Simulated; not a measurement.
## MnS2: input and output of an SCF run

We look at MnS2: an experimental structure (space group Pa-3), with 12 atoms per cell. Source: COD entry 1011237, which need not be the ambient phase.

Computed with DFT, PBE+U, PAW, plane waves, scalar-relativistic.

Input file:

```yaml
crystal:
  lattice:
    - [6.109, 0.0, 0.0]
    - [0.0, 6.109, 0.0]
    - [0.0, 0.0, 6.109]
  atoms:
    - { symbol: Mn, position: [0.0, 0.0, 0.0], spin: 4.5 }
    - { symbol: Mn, position: [0.5, 0.0, 0.5], spin: 4.5 }
    - { symbol: Mn, position: [0.5, 0.5, 0.0], spin: 4.5 }
    - { symbol: Mn, position: [0.0, 0.5, 0.5], spin: 4.5 }
    - { symbol: S, position: [0.4012, 0.4012, 0.4012] }
    - { symbol: S, position: [0.0988, 0.5988, 0.9012] }
    - { symbol: S, position: [0.9012, 0.0988, 0.5988] }
    - { symbol: S, position: [0.5988, 0.9012, 0.0988] }
    - { symbol: S, position: [0.5988, 0.5988, 0.5988] }
    - { symbol: S, position: [0.9012, 0.4012, 0.0988] }
    - { symbol: S, position: [0.0988, 0.9012, 0.4012] }
    - { symbol: S, position: [0.4012, 0.0988, 0.9012] }
magnetization:
  spin_polarized: true
hamiltonian:
  xc: pbe
  pseudopotentials: { kind: paw }
  hubbard: { sites: [{ species: Mn, l: d, u_eff: 2.7 }] }
basis:
  ecutwfc: 420
kpoints:
  mp_grid: { grid: [3, 3, 3] }
scf:
  occupations: { method: fermi_dirac, width: 0.05 }
  lower_state_search: "off"
output:
  forces: true
  stress: true
```

The run was started with:
```sh
dft run input.yaml --threads 4 --pin off --max-ram 9216MiB --backend cpu --events-out ev --progress --plain --runs-dir out
```

What the program printed (shortened):

```
Mn: projections on atomic orbitals take those of the free atom [Ne] 3s2 3p6 3d5 4s2, of charge +0.00 (hamiltonian.pseudopotentials.projection_atoms); the dataset's partial waves leave at most 9.0e-7 of an orbital's norm unspanned inside its sphere
S: projections on atomic orbitals take those of the free atom [Ne] 3s2 3p4, of charge +0.00 (hamiltonian.pseudopotentials.projection_atoms); the dataset's partial waves leave at most 1.6e-7 of an orbital's norm unspanned inside its sphere
Pseudopotentials: kind: paw
Pseudopotential: Mn, paw, valence charge 15, recommended cutoff 420 eV (normal), Mn.paw
Pseudopotential: S, paw, valence charge 6, recommended cutoff 420 eV (normal), S.paw
Functional definition: PBE
Crystal: 12 atoms, lattice volume = 227.987 Å³
Basis set: ecut = 420 eV, 4457 PW (Γ), exchange–correlation on 90×90×90 points (8 copies of the dense FFT grid, shifted against one another)
Bands: 76, of which v1, the nominal top of the filled ones, is band 54 counted from 1 (53 counted from 0)
Symmetry: 24 space group operations
Space group: Pa-3 (ITA 205), of the structure as read, at distance tolerance 6.1e-5 Å
Magnetic group: BNS 205.33 (UNI 1535), of the structure as read, at distance tolerance 6.1e-5 Å
k-points: 4 of 27
Non-local potential: Mn, projectors of the file, l = 0: 3, l = 1: 2, l = 2: 3, l = 3: 1
Non-local potential: S, projectors of the file, l = 0: 2, l = 1: 2, l = 2: 2
Initial density: superposition of atomic densities (chi_scale 0.1, normalization cell, long waves kept (reshape's long-wave potential 0.00 eV rms))
Starting moments: Σ|m| = 18 μB on 4 of 12 sites
Initial wavefunctions: pseudopotential atomic-orbital guess
Functional: x = pbe(κ = 0.804, μ = 0.2195149727645171), c = pbe(β = 0.06672455060314922)
SCF iter   1: F=—  HF=-22814.375749 eV  |F-HF|=—  |Δ(HF+E_count)|=         —  Δρ=4.54e-2 (↑4.54e-2 ↓2.16e-2)  dr2=6.58e0  dr2_m=9.75e-1  M=19.832 μB ∫|m|=19.832 μB  β_m=0.30  ethr=3.10e-3  ⟨swp⟩=6.5  Hψ=2309  notcnv=0  defer=6
preconditioner: auto → Resta (q_TF=auto, 2.409 Å⁻¹)  ε∞=6.6  [insulator: Δε(μ)=0.128 eV  Ē_g=9.069 eV  σ=0.050 eV  W_gap=0.54  n_scr=56 (ndim 8)  ℏωp=21.4 eV  f_vac=0.000  D(μ)=2.50/eV (n_scr^D=6)  ε∞_Penn≈6.6]
spin=Collinear: Resta preconditioning applied to the charge; magnetization (m = ρ↑ − ρ↓) channel mixes plain (no charge-response kernel on spin).
SCF iter   2: F=—  HF=-22813.478539 eV  |F-HF|=—  |Δ(HF+E_count)|=   8.97e-1  Δρ=2.54e-2 (↑2.54e-2 ↓1.80e-2)  dr2=2.02e0  dr2_m=4.59e-1  M=19.992 μB ∫|m|=19.992 μB  β_m=0.30  ethr=3.10e-3  ⟨swp⟩=2.5  Hψ=918  notcnv=0  defer=68
Mixer restart at iter 2: flushing history
spin-set hold released at iteration 2 (the charge has settled, or the pull on large starting moments outlasts its swing): the magnetisation degrees of freedom join the quasi-Newton model from the next iteration; the mixer history was flushed
SCF iter   3: F=—  HF=-22813.323172 eV  |F-HF|=—  |Δ(HF+E_count)|=   1.55e-1  Δρ=1.63e-2 (↑1.63e-2 ↓1.40e-2)  dr2=9.93e-1  dr2_m=2.00e-1  M=19.996 μB ∫|m|=19.996 μB  β_m=0.61  ethr=1.87e-3  ⟨swp⟩=1.9  Hψ=628  notcnv=0  defer=68
SCF iter   4: F=—  HF=-22813.211937 eV  |F-HF|=—  |Δ(HF+E_count)|=   1.11e-1  Δρ=4.18e-3 (↑4.18e-3 ↓2.43e-3)  dr2=8.53e-2  dr2_m=6.47e-3  M=19.998 μB ∫|m|=19.998 μB  β_m=0.60  ethr=9.20e-4  ⟨swp⟩=2.6  Hψ=944  notcnv=0  defer=68
SCF iter   5: F=—  HF=-22813.203206 eV  |F-HF|=—  |Δ(HF+E_count)|=   8.73e-3  Δρ=1.32e-3 (↑1.32e-3 ↓9.32e-4)  dr2=8.85e-3  dr2_m=7.08e-4  M=19.998 μB ∫|m|=19.999 μB  β_m=0.80  ethr=7.90e-5  ⟨swp⟩=3.4  Hψ=1099  notcnv=0  defer=54
SCF iter   6: F=—  HF=-22813.208523 eV  |F-HF|=—  |Δ(HF+E_count)|=   5.32e-3  Δρ=1.95e-4 (↑1.81e-4 ↓1.95e-4)  dr2=3.37e-4  dr2_m=3.95e-6  M=19.998 μB ∫|m|=19.999 μB  β_m=0.90  ethr=8.19e-6  ⟨swp⟩=2.0  Hψ=917  notcnv=0  defer=54
SCF iter   7: F=—  HF=-22813.208969 eV  |F-HF|=—  |Δ(HF+E_count)|=   4.46e-4  Δρ=6.79e-5 (↑6.79e-5 ↓5.25e-5)  dr2=2.94e-5  dr2_m=6.38e-7  M=19.998 μB ∫|m|=19.999 μB  β_m=0.95  ethr=3.12e-7  ⟨swp⟩=2.0  Hψ=860  notcnv=0  defer=54
SCF iter   8: F=—  HF=-22813.208917 eV  |F-HF|=—  |Δ(HF+E_count)|=   5.19e-5  Δρ=9.38e-6 (↑9.38e-6 ↓8.13e-6)  dr2=5.87e-7  dr2_m=3.11e-8  M=19.998 μB ∫|m|=19.999 μB  β_m=0.97  ethr=2.72e-8  ⟨swp⟩=2.0  Hψ=886  notcnv=0  defer=54
iter 9 met the thresholds in force, and the SCF goes on: an eigenvalue changes by 0.64 meV, over its tolerance of 0.50 meV (output.eigenvalues, Limitations)
SCF iter   9: F=-22813.208918 eV  HF=-22813.208918 eV  |F-HF|=2.25e-8  |Δ(HF+E_count)|=   1.22e-6  Δρ=4.34e-6 (↑4.34e-6 ↓3.26e-6)  dr2=9.61e-8  dr2_m=1.45e-9  M=19.998 μB ∫|m|=19.999 μB  β_m=0.99  ethr=9.26e-11  ⟨swp⟩=4.0  Hψ=1843  notcnv=0
SCF iter  10: F=-22813.208918 eV  HF=-22813.208918 eV  |F-HF|=1.08e-9  |Δ(HF+E_count)|=   6.27e-8  Δρ=1.26e-6 (↑1.26e-6 ↓6.64e-7)  dr2=5.51e-9  dr2_m=3.25e-10  M=19.998 μB ∫|m|=19.999 μB  ethr=8.90e-11  ⟨swp⟩=1.9  Hψ=1736  notcnv=0
SCF 1 converged in 10 iterations: F = -22813.208918 eV  dr2 = 5.51e-9
  greatest PAW one-centre occupation: 1.003 electrons in one spin orbital (limit 2), on the Mn atom at site 1 (counted from 0), in its partial waves of l = 1
SCF converged after 10 iterations
an eigenvalue changed by more than its tolerance at an iteration that met the thresholds in force, so the SCF went on 1 time: the last check found none over its tolerance
Magnetization: 19.9981 μB (63.9991 up, 44.0009 down)
Absolute magnetization: 19.9991 μB (∫|ρ↑−ρ↓|, with the PAW one-centre terms)
Spin contamination: 0.0462 ħ² per cell (⟨S²⟩ above its minimum at these occupations)
Per-site moments (μB) at R_I (Å): [(4.4131, 1.0705), (4.4131, 1.0705), (4.4131, 1.0705), (4.4131, 1.0705), (0.0600, 0.8624), (0.0600, 0.8624), (0.0600, 0.8624), (0.0600, 0.8624), (0.0600, 0.8624), (0.0600, 0.8624), (0.0600, 0.8624), (0.0600, 0.8624)]
Free energy (F): -22813.208918 eV
Harris-Foulkes:  -22813.208918 eV  (|F-HF|=1.08e-9)
Internal energy: -22813.208246 eV  (E = F + TS)
E sigma→0 (E₀):  -22813.208582 eV
Entropy (-TS):   -0.000672 eV (-0.056 meV/atom)
Fermi energy:    9.309610 eV
--- Per-component energies (eV) ---
  E_band       = -1328.706810
  E_kinetic    = 2047.099213
  E_local      = -11181.137916  (includes V_loc(G=0)·N_el)
  E_nonlocal   = 1240.579116
  E_hartree    = 4564.762651
  E_xc         = -1219.318402
  E_vxc        = -1264.964969  (∫ρ·V_xc dr)
  E_hubbard    = 1.714319  (on-site DFT+U / exact-exchange correction)
  E_vhub       = -25.098440  (the Hubbard potential's part of the band-sum identity)
  E_paw        = -10030.215496  (= ΣΔE_a)
  E_vpaw       = -1274.701339  (= ΣTr[D̂ρ^β])
  E_aug_tail   = -0.000025  (compensation charges beyond the density's cutoff)
  E_ewald      = -8236.691707
  E_smearing   = -0.000672  (= −TS)
  E_closure    = -0.000000  (closes the sum)
  Σ components = -22813.208918   (vs F -22813.208918, Δ=0.00e0)
--- Forces (eV/Å), atoms counted from 1 ---
  atom   1  Mn     0.00000000    -0.00000000    -0.00000000
  atom   2  Mn     0.00000000    -0.00000000    -0.00000000
  atom   3  Mn     0.00000000    -0.00000000    -0.00000000
  atom   4  Mn     0.00000000     0.00000000     0.00000000
  atom   5  S     -0.05321517    -0.05321517    -0.05321517
  atom   6  S      0.05321517     0.05321517    -0.05321517
  atom   7  S     -0.05321517     0.05321517     0.05321517
  atom   8  S      0.05321517    -0.05321517     0.05321517
  atom   9  S      0.05321517     0.05321517     0.05321517
  atom  10  S     -0.05321517    -0.05321517     0.05321517
  atom  11  S      0.05321517    -0.05321517    -0.05321517
  atom  12  S     -0.05321517     0.05321517    -0.05321517
  max |Σ_I F_I| component: 3.47e-17 eV/Å
--- Stress (GPa, compression-positive) ---
        2.477113       0.000000       0.000000
        0.000000       2.477113       0.000000
        0.000000       0.000000       2.477113
  P = ⅓ Tr σ = 2.4771 GPa (24.771 kbar)
```

Among 19 converged runs of this cell from various starts and settings, this end is 26.2 meV/atom above the lowest found (antiferromagnetic, site moments Mn1 4.36, Mn2 4.36, Mn3 -4.36, Mn4 -4.36 μB, total 0.00 μB per cell, a gap of 1.01 eV on the k-mesh). Sign patterns typed on Mn1 Mn2 Mn3 Mn4: ++++, ++-+, ++--, +-+-, +000; other orders that fit weren't typed.

A static U favours moments and orbital order; the result depends on U and need not be the measured state.

The run took 4.4 s on 4 threads of Intel(R) Xeon(R) Processor, on a shared host, peak memory 0.79 GiB.
